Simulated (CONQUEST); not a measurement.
# SnSe (Fm-3m) in CONQUEST: single point with LDA

Aim: the single point of SnSe with LDA.

Everything below comes from runs of CONQUEST 1.3. Logs are shortened: lines on timing, memory, paths and dates and some standing lists are left out, and cuts for length are marked.

**1. The structure**

It takes space group Fm-3m (No. 225, cubic). The conventional cell has a = 6.020 Å, b = 6.020 Å, c = 6.020 Å, α = 90.00°, β = 90.00°, γ = 90.00°. Around Sn (site symmetry m-3m) lie 6 Se at 3.01 Å. Around Se (site symmetry m-3m) lie 6 Sn at 3.01 Å.

Measurements of this composition are mostly on another form, of space group No. 62.

**2. Single point, LDA**

Conquest_input

```
IO.Title SnSe
IO.Coordinates coords.dat
IO.FractionalAtomicCoords T
IO.Iprint 2
IO.Iprint_init 1
General.NumberOfSpecies 2
General.PseudopotentialType hamann
AtomMove.TypeOfRun static
AtomMove.FullStress T
Grid.GridCutoff 120
DM.SolutionMethod diagon
Diag.MPMesh T
Diag.GammaCentred T
Diag.MPMeshX 5
Diag.MPMeshY 5
Diag.MPMeshZ 4
Diag.kT 0.00367493
minE.SCTolerance 1e-6
Basis.MultisiteSF T
Multisite.LFD T
Multisite.Smear T
SC.MaxIters 100
IO.AtomChargeOutput T
%block ChemicalSpeciesLabel
1 118.710 Sn
2 78.960 Se
%endblock
%block Sn
Atom.NumberOfSupports 9
Atom.MultisiteRange 6.5
Atom.LFDRange 6.5
%endblock
%block Se
Atom.NumberOfSupports 9
Atom.MultisiteRange 6.5
Atom.LFDRange 6.5
%endblock
```

coords.dat

```
    8.0441537075     0.0000000000     0.0000000000
    0.0000000000     8.0441537075     0.0000000000
    0.0000000000     0.0000000000    11.3761512702
4
  0.0000000000   0.0000000000   0.0000000000 1 T T T
  0.5000000000   0.5000000000   0.5000000000 1 T T T
  0.0000000000   0.0000000000   0.5000000000 2 T T T
  0.5000000000   0.5000000000   0.0000000000 2 T T T
```

Potentials or basis: PseudoDojo NC LDA, DZP, multi-site functions of range 6.5 bohr, grid cutoff 120 Ha.

Launch:

```console
$ Conquest
```

What it wrote:

```text
Simulation cell dimensions:     8.0442 a0 x     8.0442 a0 x    11.3762 a0

      Atomic coordinates (a0)
         Atom         X         Y         Z  Species
            1    0.0000    0.0000    0.0000        1
            2    4.0221    4.0221    5.6881        1
            3    0.0000    0.0000    5.6881        2
            4    4.0221    4.0221    0.0000        2

         Monkhorst-Pack mesh:   5 x   5 x   4 gamma-centred
        This calculation includes non-local pseudopotentials,
         with a maximum core radius of      7.49378415

    Job title: SnSe
    Job to be run: static calculation

    Ground state search:
      Support functions represented with PAO basis
      Multi-site SFs used with local filter diagonalisation
      Non-spin-polarised electrons
      Solving for the K matrix using diagonalisation
      Using Fermi-Dirac smearing

    Integration grid size:     40 x   40 x   60

    Integration grid spacing:  0.201 a0 x 0.201 a0 x 0.190 a0

    Number of species:  2
    --------------------------------------------------------
    |   #  mass (au)  Charge (e)  SF Rad (a0)  NSF  Label  |
    --------------------------------------------------------
    |   1    118.710      14.000       13.994    9  Sn     |
    |   2     78.960      16.000       12.866    9  Se     |
    --------------------------------------------------------

          PAOs are contracted to multi-site support functions
          SCF tolerance:                 0.00000100
          SCF iterations:               100

    LibXC version:  6. 2. 2
    Using the LDA functional Slater exchange
    Using the LDA functional Perdew & Wang

           radial cut-off to be used is taken to be max PAO cut-off radius for this species:    7.493784

           greatest ang. mom. for making density from PAOs:  2

           radial cut-off to be used is taken to be max PAO cut-off radius for this species:    6.366323

           greatest ang. mom. for making density from PAOs:  2
    Minimum blocs/proc is     1500. Maximum blocs/proc is     1500
    set_atom_dens: In set_atomic_density, electrons :      60.000000000000
 matrix_size & matrix_size_padH =           36          36
    Init_SFcoeff: Time for making initial multi-site SF coeffficients:          19.84696700 ms

    Screened ion int: energy:    -303.078802529529 Ha

    new_SC_potl: Starting.  Tolerance:  0.10000E-05

    PulayMixSC: Starting Pulay mixing, A_up =  0.500 A_dn =  0.500
    PulayMixSC: Spin non-polarised calculation.
    Init_SFcoeff: Time for making initial multi-site SF coeffficients:          19.95487700 ms
          Harris-Foulkes Energy            :      -399.540991544179406 Ha
          GroundState Energy (E-(1/2)TS)   :      -399.541030341489886 Ha
          Free Energy (E-TS)               :      -399.541069138800367 Ha
          DFT Total Energy                 :      -399.498122259916727 Ha
          Total number of electrons        :        59.999999999998366
    PulayMixSC: Pulay iteration     1 residual:              0.11804E-02
    Init_SFcoeff: Time for making initial multi-site SF coeffficients:          20.04766400 ms
          Harris-Foulkes Energy            :      -399.526121645876856 Ha
          GroundState Energy (E-(1/2)TS)   :      -399.526216980411391 Ha
          Free Energy (E-TS)               :      -399.526312314945926 Ha
          DFT Total Energy                 :      -399.522315667829503 Ha
          Total number of electrons        :        60.000020541412958
    PulayMixSC: Pulay iteration     2 residual:              0.43499E-03
    Init_SFcoeff: Time for making initial multi-site SF coeffficients:          20.16768900 ms
          Harris-Foulkes Energy            :      -399.523851302458638 Ha
          GroundState Energy (E-(1/2)TS)   :      -399.523922436799864 Ha
          Free Energy (E-TS)               :      -399.523993571141091 Ha
          DFT Total Energy                 :      -399.523591569369501 Ha
          Total number of electrons        :        60.000031689179515
    PulayMixSC: Pulay iteration     3 residual:              0.15191E-03
    Init_SFcoeff: Time for making initial multi-site SF coeffficients:          19.82475500 ms
          Harris-Foulkes Energy            :      -399.523887595791280 Ha
          GroundState Energy (E-(1/2)TS)   :      -399.523960302272656 Ha
          Free Energy (E-TS)               :      -399.524033008753975 Ha
          DFT Total Energy                 :      -399.523883228035686 Ha
          Total number of electrons        :        60.000042791536366
    PulayMixSC: Pulay iteration     4 residual:              0.26247E-04
    Init_SFcoeff: Time for making initial multi-site SF coeffficients:          20.09977100 ms
          Harris-Foulkes Energy            :      -399.523858079709612 Ha
          GroundState Energy (E-(1/2)TS)   :      -399.523930537800823 Ha
          Free Energy (E-TS)               :      -399.524002995892033 Ha
          DFT Total Energy                 :      -399.523857894218054 Ha
          Total number of electrons        :        60.000044316267207
    PulayMixSC: Pulay iteration     5 residual:              0.36606E-05
    Init_SFcoeff: Time for making initial multi-site SF coeffficients:          19.85091600 ms
          Harris-Foulkes Energy            :      -399.523865866859012 Ha
          GroundState Energy (E-(1/2)TS)   :      -399.523938574006422 Ha
          Free Energy (E-TS)               :      -399.524011281153889 Ha
          DFT Total Energy                 :      -399.523865788899514 Ha
          Total number of electrons        :        60.000046279202195
    PulayMixSC: Pulay iteration     6 residual:              0.17682E-05
    Init_SFcoeff: Time for making initial multi-site SF coeffficients:          20.21363300 ms
          Harris-Foulkes Energy            :      -399.523862376625914 Ha
          GroundState Energy (E-(1/2)TS)   :      -399.523934985336098 Ha
          Free Energy (E-TS)               :      -399.524007594046282 Ha
          DFT Total Energy                 :      -399.523862376621537 Ha
          Total number of electrons        :        60.000046654683885
    PulayMixSC: Pulay iteration     7 residual:              0.21080E-07
    PulayMixSC: Reached SCF tolerance of  0.21080E-07 after      7 iterations
      | Number of electrons      =        60.000047
      |* band energy as 2Tr[K.H] =       -64.976498050739039 Ha
      |  screened ion-ion energy =      -303.078802529528957 Ha
      |  Ha correction           =         0.687729995850549 Ha
      |  XC correction           =       -32.156291695793776 Ha
      | GS Energy as E-(1/2)TS   =      -399.523934985336098 Ha
      | Free Energy as E-TS      =      -399.524007594046282 Ha
      |* Harris-Foulkes energy   =      -399.523862376625914 Ha
      |* DFT total energy        =      -399.523862376621537 Ha
      |  estimated accuracy      =        -0.000000000004377 Ha

    force: Forces on atoms (Ha/a0)
    force:  Atom   X              Y              Z
    force:     1   0.0000000000  -0.0000000000   0.0000000000
    force:     2   0.0000000000   0.0000000000   0.0000000000
    force:     3   0.0000000000   0.0000000000   0.0000000000
    force:     4   0.0000000000   0.0000000000   0.0000000000

    force: Maximum force :        0.00000000(Ha/a0) on atom         1 in z direction
    force: Force Residual:        0.00000000 Ha/a0
    force: Total stress:          0.76278610     0.00000000     0.00000000 GPa
                             0.00000000     0.76278610    -0.00000000
                            -0.00000000    -0.00000000     0.03228373
    force: Average pressure:     -0.51928531 GPa

    force: Finished force
    get_E_and_F: Change in energy during last step of electronic optimisation:  0.34902E-05

    BIBLIOGRAPHY: Please consider citing the following references in the conquest.bib file

    CONQUEST:         Bowler2002pt, Miyazaki2004, Nakata2020
    Basis:            Bowler2019, Nakata2014, Nakata2015
    DM:               Bowler:2006xr
    Pseudopotentials: Hamann2013, Bowler2019
    XC references from LibXC:
      P. A. M. Dirac.,  Math. Proc. Cambridge Philos. Soc. 26, 376 (1930)
```

It took 33 s on 1 thread of Intel Xeon 6975P-C (Granite Rapids), shared host; peak memory 0.66 GiB.

What came out:

- Free energy: -10871.6021 eV
- Pressure: -0.5 GPa
- Mulliken charges: Sn +0.73; Se -0.73 e

Caveat: Mulliken charges move with the basis; this odd mesh misses L, where the gap lies, so gap, dielectric constants and Born charges aren't listed; multi-site functions contract the basis, which raises the energy a little and makes forces and stress less exact; the basis of atomic orbitals isn't converged, which shifts pressures, moduli and gaps; the run breaks the cell's symmetry a little.

**3. The reference run**

An earlier run on the cell as given: functional PBE; potentials or basis PseudoDojo NC PBE, DZP, grid cutoff 120 Ha; k mesh 6 × 6 × 5; occupations fermi-dirac, width 0.05 eV; no spin polarisation.

* Pressure: 1.9 GPa
* Mulliken charges: Sn +0.47; Se -0.47 e
